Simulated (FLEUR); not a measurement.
Runs of FLEUR MaX-R8.1 (later development tree) on SiC (Moissanite 3C). It takes space group F-43m (No. 216, cubic). Conventional cell: a = 4.358 Å, b = 4.358 Å, c = 4.358 Å, α = 90.00°, β = 90.00°, γ = 90.00°. Around Si (site symmetry -43m) lie 4 C at 1.89 Å. C (site symmetry -43m) has 4 Si at 1.89 Å as nearest neighbours. 

```tsv
task	level	gmax	muffin-tin radii	max iterations	mixing factor	mixer	kmax	gap on the mesh (eV)	V0 of scaled cells (Å³/atom)	B0 (GPa)
single point	PBEsol	17.7 1/bohr	Si 1.72, C 1.49 bohr	60	0.05	Anderson	5.7 1/bohr	1.24	-	-
equation of state	PBEsol	17.7 1/bohr	Si 1.72, C 1.49 bohr	-	-	-	5.7 1/bohr	-	10.34	(a)
band structure	r2SCAN	17.2 1/bohr	Si 1.77, C 1.53 bohr	80	0.05	Anderson	5.54 1/bohr	1.73	-	-
equation of state	r2SCAN	17.7 1/bohr	Si 1.72, C 1.49 bohr	-	-	-	5.7 1/bohr	-	10.34	226
```

Alike in all rows: potentials or basis all-electron, FLAPW; no spin polarisation; cell as given; k mesh 10 × 10 × 10; smearing fermi-dirac 0.05 eV.

**Question.** Fill in the values left out.

**Answer.** (a) 221.

Caveats: the meta-GGA is that of a development version, with a GGA for the radial functions and cores and without core tails (some runs).

A k mesh can miss the band edges.

Wall time of the runs with 2 atoms in the input, where recorded: PBEsol single point, 92 s on one thread of Arm Neoverse V2; r2SCAN band structure, 2.9 min on one thread of Intel Xeon at 2.5 GHz (Skylake/Cascade Lake). Each time covers all that its run computed. The hosts were shared, so the times are rough.
